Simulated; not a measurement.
Relax this structure to zero stress and force, keeping its symmetry:

```
Sb Pb
1.0
     1.77984    1.02759   14.12986
    -1.77984    1.02759   14.12986
     0.00000   -2.05518   14.12986
Sb Pb
1 4
Cartesian
  0.0000 0.0000 0.0000
  0.0000 0.0000 25.5895
  0.0000 0.0000 8.4856
  0.0000 0.0000 33.9040
  0.0000 0.0000 16.8001
```

Computed with DFT PBE+D3(BJ), scalar-relativistic, plane waves, PAW.

Settings: cutoff 420 eV, Γ-centred mesh 12×12×12 on the computed 5-atom cell, Gaussian smearing of 0.10 eV; no spin polarisation.

Question: What does it relax to?

Answer: The volume goes down by 1.29 Å³/atom to 29.72 Å³/atom, and the energy falls by 10.8 meV/atom. Final structure:
```
Sb Pb
1.0
     1.73803    1.00345   14.20095
    -1.73803    1.00345   14.20095
     0.00000   -2.00691   14.20095
Sb Pb
1 4
Cartesian
  0.0000 0.0000 0.0000
  0.0000 0.0000 25.6446
  0.0000 0.0000 8.5240
  0.0000 0.0000 34.0788
  0.0000 0.0000 16.9583
```

Spin–orbit coupling is left out, which can shift energies with elements as heavy as these. An atom lies near a switch of its D3 coefficient C6 between reference coordination numbers, so the dispersion energy changes steeply there and can make or shift the minimum.

Cost: 1 run of about 7.2 core-minutes, on Arm Neoverse V1 (shared hosts).